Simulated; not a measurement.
## TiMo: strain energy, fitted

TiMo, Cmmm, a = 3.184 Å, b = 4.663 Å, c = 4.299 Å. The structure is a Materials Project entry; whether it is the stable form wasn't checked. The program: PBE, PAW, 420 eV, Γ-centred 14×10×10 mesh on 4 atoms, Gaussian smearing 0.10 eV; no spin polarisation. Series: equal strain along all axes, cell held, atoms fixed by symmetry; x is the strain in per cent. y is the free energy over the unstrained cell, V0 = 15.957 Å³/atom.

| x (%) | y (meV/atom) |
| --- | --- |
| -4.5 | ? |
| -3.0 | 77.20 |
| -1.5 | 18.46 |
| 0.0 | 0.00 |
| 1.5 | 17.01 |
| 3.0 | 65.13 |
| 4.5 | 140.41 |

**Question.** Fit y = c2 x² + c3 x³ to the other rows, turn c2 into a modulus, and predict the missing energy.

**Answer.** Least squares on the rows shown. y = 7.9146 x² − 0.21877 x³. In eV per unit strain² c2 is 79.15; the stiffness is B for this strain (E = 9/2 B V0 ε², shape held): 2 × 79.15 × 160.2 / (9 × 15.957) = 177 GPa. At x = -4.5 the fit asked for gives 180.21 meV/atom. The run gave 181.42 meV/atom, so the fit is 1.21 meV/atom too low, 0.67 % of the span of the series, against an rms of 0.11 meV/atom on the fitted rows. The row lies outside the fitted range. With a term in x⁴ added, a fit to the same known rows predicts 181.14 meV/atom, so most of the miss is curvature that the known rows already hold.

Timing: 7 of the runs behind this (PBE single point; inputs of 4 atoms) took 16 to 21 s of wall time each (median 19 s), on one thread (processor not recorded). The program was a development build.
